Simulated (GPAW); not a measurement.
# HgS in GPAW: convergence with bands over the usual count

HgS:

```
CELL_PARAMETERS angstrom
0.00000 2.92585 2.92585
2.92585 0.00000 2.92585
2.92585 2.92585 0.00000
ATOMIC_POSITIONS crystal
Hg 0.00000 0.00000 0.00000
S 0.75000 0.75000 0.75000
```

Measurements of this composition are mostly on another form, of space group No. 152.

- Program: GPAW 26.7.0
- Task: convergence study
- Functional: PBE
- Potentials or basis: GPAW PAW data sets (gpaw-data 1.2.1)
- Cutoff: 600 eV
- Basis: pw
- k mesh: 8 × 8 × 8
- Occupations: fermi-dirac, width 0.05 eV
- Spin: no spin polarisation

These are the settings of the first run; the series varies bands over the usual count, with any setting tied to it.

Hardware: 1 thread of Arm Neoverse V1 (shared host).

```csv
bands over the usual count,"energy less the tightest run, at zero smearing (meV/atom)",SCF cycles,CPU time (s),peak memory (GiB)
0.72,0.00,11,15,0.16
0.8,0.00,10,16,0.16
0.9,0.00,10,17,0.16
1,0.00,10,19,0.16
1.3,0.00,10,24,0.16
1.7,0.00,9,28,0.17
2.5,0.00,10,46,0.18
```

Against the tightest run, the energy stays within 1 meV/atom from 0.72 on. The tightest run that finished is the yardstick and may itself not be fully converged.

The run has no spin-orbit coupling, so splittings on Hg are missing.
